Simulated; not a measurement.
ZnO: moving O off its site

ZnO, P6_3/mmc, a = 3.266 Å, c = 6.169 Å. This isn't the usual stable structure of the compound. The program: PBE+D3(BJ), PAW, 420 eV, Γ-centred 12×12×6 mesh on 4 atoms, Gaussian smearing 0.05 eV; no spin polarisation.

```
CELL_PARAMETERS angstrom
3.26628 0.00000 0.00000
-1.63314 2.82868 0.00000
0.00000 0.00000 6.16885
ATOMIC_POSITIONS crystal
Zn 0.00000 0.00000 0.75000
Zn 0.00000 0.00000 0.25000
O 0.33333 0.66667 0.25000
O 0.66667 0.33333 0.75000
```

Atom 3 (O) moves by x along the unit vector (0.000, 1.000, 0.000), with its periodic images; all else is held. y is the free energy of the cell over the start, F the force along the path summed over the moved atoms.

```
  x (Å) y (meV) F (eV/Å)
-0.1000        ?         ?
-0.0750     40.5      1.15
-0.0500     17.2      0.72
-0.0250      4.1      0.34
 0.0000      0.0      0.00
 0.0250      3.8     -0.29
 0.0500     14.4     -0.55
 0.0750     31.0     -0.77
 0.0875     41.3     -0.87
 0.1000     52.9     -0.97
```

Fit y = c2 x² + c3 x³ + c4 x⁴ to the energies of the other rows, give the force constant, and predict energy and force of the missing row.

Least squares on the rows shown. y = 6282 x² − 11260 x³ + 13200 x⁴. The force constant is 2 c2 = 12.6 eV/Å² (for all images moving together, not for a lone atom). The force −dy/dx at the missing row is 1.65 eV/Å (computed 1.64). At x = -0.1000 the fit asked for gives 75.4 meV. The run gave 75.3 meV, so the fit is 0.1 meV too high, a small miss on the scale of the series.

Cost: 10 runs of about 1.1 core-minutes in all, on AMD EPYC 9R45 (Zen 5) (shared hosts).